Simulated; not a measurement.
# Al3GaN4: how settings move the results, part 2 of 2

The task, for Al3GaN4: see how the ratio of density to wavefunction cutoff moves the results, then make a cell with atoms moved and axes strained at random.

DFT PBE, scalar-relativistic, plane waves, PAW. The steps go on from the part before.

## 7. Atoms moved at random, cell strained

input.yaml reads:

```yaml
crystal:
  lattice:
    - [5.0665277702, -0.0019268119, 0.0389669878]
    - [-0.0011954142, 3.1036344674, -0.0249204027]
    - [0.0384807012, -0.0431442202, 5.3964597483]
  atoms:
    - { symbol: Al, position: [0.4859820506, 0.5246063818, 0.1711308495] }
    - { symbol: Al, position: [0.0113344732, 0.4812242836, 0.8369648027] }
    - { symbol: Al, position: [-0.0010250375, -0.0109854986, 0.3405259852] }
    - { symbol: Ga, position: [0.465187555, -0.0242648765, 0.6649082194] }
    - { symbol: "N", position: [0.1056417861, 0.0437169385, 0.6788072212] }
    - { symbol: "N", position: [0.1264614292, 0.4823441901, 0.1740618758] }
    - { symbol: "N", position: [0.6206440557, 0.474670009, 0.8675436153] }
    - { symbol: "N", position: [0.6214777999, -0.0070073288, 0.3484411825] }
basis:
  ecutwfc: 420
kpoints:
  mp_grid: { grid: [6, 8, 4] }
hamiltonian:
  xc: pbe
scf:
  occupations: { method: gaussian, width: 0.02 }
output:
  forces: true
  stress: true
  eigenvalues: true
```

Launch:

```bash
$ dft run input.yaml --threads 2 --pin off --max-ram 5120MiB --backend cpu --events-out ev --progress --plain --runs-dir out
```

The log of the run:

```text
Warning: RAYON_NUM_THREADS=2 ignored (pool sized by the plan → 2); use --threads N
Engine: dft, x86_64-unknown-linux-gnu
Pseudopotentials: kind: paw
Pseudopotential: Al, paw, valence charge 3, recommended cutoff 420 eV (normal), Al.paw
Pseudopotential: Ga, paw, valence charge 13, recommended cutoff 420 eV (normal), Ga.paw
Pseudopotential: N, paw, valence charge 5, recommended cutoff 420 eV (normal), N.paw
Functional definition: PBE
  parameter kappa = 0.804
  parameter beta = 0.06672455060314922
  exchange = pbe_x(kappa = kappa, mu = beta*pi^2/3)
  correlation = pbe_c(beta = beta)
Crystal: 8 atoms, lattice volume = 84.847 Å³
Basis set: ecut = 420 eV, 1661 PW (Γ), exchange–correlation on 72×48×80 points (8 copies of the dense FFT grid, shifted against one another)
Bands: 29, of which v1, the nominal top of the filled ones, is band 21 counted from 1 (20 counted from 0)
Symmetry: 1 space group operations
Space group: P1 (ITA 1), of the structure as read, at distance tolerance 4.4e-5 Å
k-points: 100 of 192 (time reversal used)
Non-local potential: Al, projectors of the file, l = 0: 2, l = 1: 2, l = 2: 1
Non-local potential: Ga, projectors of the file, l = 0: 2, l = 1: 2, l = 2: 3, l = 3: 1
Non-local potential: N, projectors of the file, l = 0: 2, l = 1: 2, l = 2: 1
PAW form: soft (Blöchl's): semilocal exchange-correlation on the pseudo side does not see the compensation charge
PAW one-centre angular grid: Al, 110 points (default); XC on 64 Gauss nodes
PAW one-centre angular grid: Ga, 590 points (default); XC on 64 Gauss nodes
PAW one-centre angular grid: N, 110 points (default); XC on 64 Gauss nodes
Initial density: superposition of atomic densities (neutral atoms: chi_scale 0, normalization atom), corrected by the library's trained network
Initial wavefunctions: pseudopotential atomic-orbital guess
Functional: x = pbe(κ = 0.804, μ = 0.2195149727645171), c = pbe(β = 0.06672455060314922)
SCF iter   1: F=—  HF=-6939.273033 eV  |F-HF|=—  |Δ(HF+E_count)|=         —  Δρ=1.68e-3  dr2=4.15e-3  ethr=1.77e-3  ⟨swp⟩=6.8  Hψ=14864  notcnv=0  defer=8
preconditioner: auto → Resta (q_TF=auto, 2.427 Å⁻¹)  ε∞=4.2  [insulator: Δε(μ)=2.849 eV  Ē_g=14.668 eV  σ=0.020 eV  W_gap=1.00  n_scr=20 (ndim 8)  ℏωp=26.1 eV  f_vac=0.000  D(μ)=0.00/eV (n_scr^D=0)  ε∞_Penn≈4.2]
SCF iter   2: F=—  HF=-6939.272846 eV  |F-HF|=—  |Δ(HF+E_count)|=   1.87e-4  Δρ=9.22e-4  dr2=9.10e-4  ethr=9.89e-6  ⟨swp⟩=2.2  Hψ=5706  notcnv=0  defer=269
SCF iter   3: F=—  HF=-6939.272844 eV  |F-HF|=—  |Δ(HF+E_count)|=   2.38e-6  Δρ=3.57e-4  dr2=2.27e-4  ethr=2.17e-6  ⟨swp⟩=2.5  Hψ=4596  notcnv=0  defer=169
automatic band count: iteration 3 solves 28 bands in place of 29: the levels show a gap, and the empty bands left out lie too high to hold charge; the band table lists the bands solved (type scf.n_extra_bands for more)
SCF iter   4: F=—  HF=-6939.272803 eV  |F-HF|=—  |Δ(HF+E_count)|=   4.09e-5  Δρ=1.04e-4  dr2=1.13e-5  ethr=5.41e-7  ⟨swp⟩=2.0  Hψ=3777  notcnv=0  defer=169
SCF iter   5: F=—  HF=-6939.272751 eV  |F-HF|=—  |Δ(HF+E_count)|=   5.24e-5  Δρ=5.38e-5  dr2=2.22e-6  ethr=2.69e-8  ⟨swp⟩=2.0  Hψ=4565  notcnv=0  defer=169
SCF iter   6: F=—  HF=-6939.272751 eV  |F-HF|=—  |Δ(HF+E_count)|=   1.32e-7  Δρ=1.54e-5  dr2=1.53e-7  ethr=5.29e-9  ⟨swp⟩=2.0  Hψ=4604  notcnv=0  defer=169
SCF iter   7: F=-6939.272751 eV  HF=-6939.272751 eV  |F-HF|=1.03e-9  |Δ(HF+E_count)|=   1.54e-8  Δρ=6.04e-6  dr2=2.18e-8  ethr=2.38e-10  ⟨swp⟩=7.8  Hψ=11624  notcnv=0
SCF 1 converged in 7 iterations: F = -6939.272751 eV  dr2 = 2.18e-8
SCF converged after 7 iterations
Free energy (F): -6939.272751 eV
Harris-Foulkes:  -6939.272751 eV  (|F-HF|=1.03e-9)
Internal energy: -6939.272751 eV  (E = F + TS)
E sigma→0 (E₀):  -6939.272751 eV
Fermi energy:    9.972520 eV
--- Per-component energies (eV) ---
  E_band       = 29.967910
  E_kinetic    = 728.624177
  E_local      = -3167.028532  (includes V_loc(G=0)·N_el)
  E_nonlocal   = 641.870290
  E_hartree    = 1396.285531
  E_xc         = -435.218433
  E_vxc        = -459.154176  (∫ρ·V_xc dr)
  E_paw        = -3905.967402  (= ΣΔE_a)
  E_vpaw       = -506.915669  (= ΣTr[D̂ρ^β])
  E_aug_tail   = 0.000253  (compensation charges beyond the density's cutoff)
  E_ewald      = -2197.838635
  E_smearing   = -0.000000  (= −TS)
  E_closure    = 0.000000  (closes the sum)
  Σ components = -6939.272751   (vs F -6939.272751, Δ=0.00e0)
--- Forces (eV/Å), atoms counted from 1 ---
  atom   1  Al     1.41778784    -1.17821365     1.47029168
  atom   2  Al    -3.21071406     4.28314661     2.84630660
  atom   3  Al    -0.91129325     0.19534210    -0.14212939
  atom   4  Ga     3.56407969     0.14345114     1.91427124
  atom   5  N     -0.13842016    -4.97636066    -2.51649636
  atom   6  N     -1.02797135     0.46837540     0.19658607
  atom   7  N      0.36774206     0.38614911    -2.69150441
  atom   8  N     -0.06124764     0.67809642    -1.07730880
  max |Σ_I F_I| component: 3.69e-5 eV/Å
--- Stress (GPa, compression-positive) ---
        9.517185      -3.114654      -7.111044
       -3.114683       9.457369       9.760139
       -7.111071       9.760165      12.766502
  P = ⅓ Tr σ = 10.5804 GPa (105.804 kbar)
--- Band table (eV; the first three rows and the last of 100) ---
  k-point 0: bands = ["-7.7834", "-6.4494", "-5.7201", "-5.3518", "-4.9392", "-4.9229", "-4.8614", "-4.1687", "-3.8097", "1.3433", "2.2429", "3.3524", "4.2846", "5.4564", "5.7405", "6.5670", "6.7454", "7.4251", "7.7859", "8.0114", "8.5717", "11.3734", "13.4445", "13.9095", "14.0974", "15.5434", "17.3354", "17.8553"]
  k-point 1: bands = ["-7.6321", "-6.5616", "-5.7286", "-5.4901", "-4.9393", "-4.9235", "-4.8617", "-4.1933", "-3.8210", "1.5893", "2.7123", "3.4037", "4.0461", "5.5068", "5.8801", "6.4056", "6.5518", "7.0635", "7.4783", "7.7343", "8.4565", "12.1834", "13.6896", "14.3397", "14.7325", "15.5171", "17.0708", "17.7082"]
  k-point 2: bands = ["-7.3969", "-6.7839", "-5.7508", "-5.5818", "-4.9420", "-4.9251", "-4.8620", "-4.1128", "-3.9396", "2.0569", "2.6249", "3.8758", "4.3678", "5.1024", "5.7021", "5.7886", "6.3307", "7.0830", "7.4051", "7.6541", "8.3216", "13.2220", "13.5761", "14.9981", "15.3186", "15.9080", "16.2740", "16.9757"]
  k-point 99: bands = ["-6.6202", "-5.8208", "-5.7039", "-5.3215", "-4.9684", "-4.8626", "-4.3938", "-3.9907", "-3.5918", "1.6714", "1.9578", "2.1363", "2.6716", "5.7087", "5.7225", "6.0273", "6.1627", "6.3780", "6.6699", "6.9724", "7.0085", "12.3948", "12.7466", "13.0585", "13.5041", "15.4980", "16.8294", "17.1241"]
```

Wall time 25 s (2 threads of Intel Xeon at 2.50GHz (Skylake/Cascade Lake), shared host); peak memory 0.48 GiB.

The change: all atoms moved at random (spread 0.07 Å), cell strained at random (1 %), on a 6×8×4 mesh.

This run gives -867.4091 eV/atom at zero smearing, pressure 10.58 GPa, largest force 6.063 eV/Å and a gap of 2.80 eV on the mesh.

## 8. Outcome

What follows sums up all 2 parts.

```
                                                                   quantity                                       value
ratio of density to wavefunction cutoff: within 10 and 1 meV/atom of 9 from                                        2; 3
                                                             displaced cell  pressure 10.6 GPa, gap on the mesh 2.80 eV
```

In words: In the sweep of the ratio of density to wavefunction cutoff, 3 already comes within 1 meV/atom of the reference, and so do all later runs. The reference is only the best run made, not a proven limit. In some runs cutoff or mesh lie under the advised values, so their numbers carry a basis error.
